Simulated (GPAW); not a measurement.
**ZrS in GPAW: the effect of functional**

ZrS:

```
Zr S
1.0
     0.00000    2.62500    2.62500
     2.62500    0.00000    2.62500
     2.62500    2.62500    0.00000
Zr S
1 1
Cartesian
  0.0000 0.0000 0.0000
  2.6250 2.6250 2.6250
```

Alike in all runs:

```yaml
Program: GPAW 26.7.0
Task: phonons
Cutoff: 510 eV
Basis: pw
k_mesh: 9 × 9 × 9
Occupations: fermi-dirac, width 0.05 eV
Spin: no spin polarisation
```

Each run relaxes the cell or the atoms first.

Q: One run gave: relaxed volume 17.16 Å³/atom; highest phonon frequency 259 cm⁻¹. Which functional did it use?
A. LDA
B. PBEsol
C. PBE
D. r2SCAN

A: B.

```tsv
functional	potentials or basis	relaxed volume (Å³/atom)	highest phonon frequency (cm⁻¹)
LDA	the program's PAW data sets (release 1.2.1) made for this functional	16.81	265
PBEsol	PAW data sets generated in the run's folder for this functional	17.16	259
PBE	GPAW PAW data sets (gpaw-data 1.2.1)	17.76	237
r2SCAN	GPAW PAW data sets (gpaw-data 1.2.1)	17.78	236
```

Caveats: the cutoff is short for stress and forces, so pressures can be off by a GPa or more; the PAW data sets were made with another functional, which shifts forces and pressure a little (some runs).

Wall-clock times: PBE phonon run, 2.1 min; LDA phonon run, 2.4 min; PBEsol phonon run, 2.5 min; r2SCAN phonon run, 9.6 min. They ran on one thread of Arm Neoverse V1. This isn't a like-for-like benchmark. The hosts were shared, so the times are rough.
